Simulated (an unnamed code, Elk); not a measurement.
# BeNi: near-edge spectrum at the Ni L3 edge

```
Be Ni
1.0
     2.58700    0.00000    0.00000
     0.00000    2.58700    0.00000
     0.00000    0.00000    2.58700
Be Ni
1 1
Direct
  0.00000 0.00000 0.00000
  0.50000 0.50000 0.50000
```

Atom numbers follow the list: Be1, Ni2.

Conventional cell: a = 2.587 Å, b = 2.587 Å, c = 2.587 Å, α = 90.00°, β = 90.00°, γ = 90.00°. Be (atom 1) has 8 Ni at 2.24 Å as nearest neighbours. Ni (atom 2) is surrounded by 8 Be at 2.24 Å.

Structure from Materials Project entry mp-1033 (possibly hypothetical), not relaxed further.

Spin polarisation is left out, and whether a magnetic state lies lower isn't shown here.

Computed with DFT, PBE, all-electron APW+lo, Dirac cores, scalar-relativistic bands with second-variational spin-orbit coupling (Elk 11.2.3 with local patches).

Settings: a Γ-centred 11×11×11 k mesh, Fermi–Dirac smearing of 0.272 eV, R·Kmax = 8 on the mean sphere radius, lmax = 10, no spin polarisation; the unnamed code's LAPW agrees with Elk's plain run of this crystal in finding no gap (where the two part, Elk's levels and gaps are left out); second-variational spin–orbit splittings of p shells run somewhat low.

The Ni 2p shell is put among the bands by a local orbital, and Im ε is summed over dipole transitions between independent particles: no core hole and no many-body shifts, Lorentzian width 0.27 eV, then smoothed by a Gaussian of σ = 0.45 eV. The mean is that of the xx, yy and zz components. Energies count from the threshold (the core level to the lowest empty state), 831 eV on the Kohn–Sham scale; measured edges lie higher. Transitions from the deeper spin–orbit partner start 17.3 eV higher and lie outside the range shown. Heights depend on the basis, and the smearing of the occupations adds weight just under the threshold. Peak positions grow less certain, by 1 to 2 eV, past some 12 eV over an onset, and fine ripples come from the finite k mesh.

Where do the distinct peaks (prominence of 5 units or more within the range shown) of the orientation-averaged spectrum lie (height, with the largest as 100)?

0.6 eV (100), 6.2 eV (83).

Tabulate the spectrum, scaled to 100 at the maximum of the mean.


| E − threshold (eV) | mean |
| --- | --- |
| -1.4 | 12 |
| -0.7 | 32 |
| 0.0 | 81 |
| 0.8 | 99 |
| 1.5 | 76 |
| 2.3 | 54 |
| 3.0 | 38 |
| 3.8 | 25 |
| 4.5 | 28 |
| 5.3 | 53 |
| 6.0 | 83 |
| 6.8 | 71 |
| 7.5 | 54 |
| 8.2 | 43 |
| 9.0 | 45 |
| 9.7 | 40 |
| 10.5 | 34 |
| 11.2 | 32 |
| 12.0 | 25 |
| 12.7 | 17 |
| 13.5 | 17 |
| 14.2 | 18 |
| 15.0 | 21 |
| 15.7 | 25 |

Wall time with 2 atoms in the input: unnamed code, 10 s, on one thread (processor not recorded). The unnamed code was a development build.
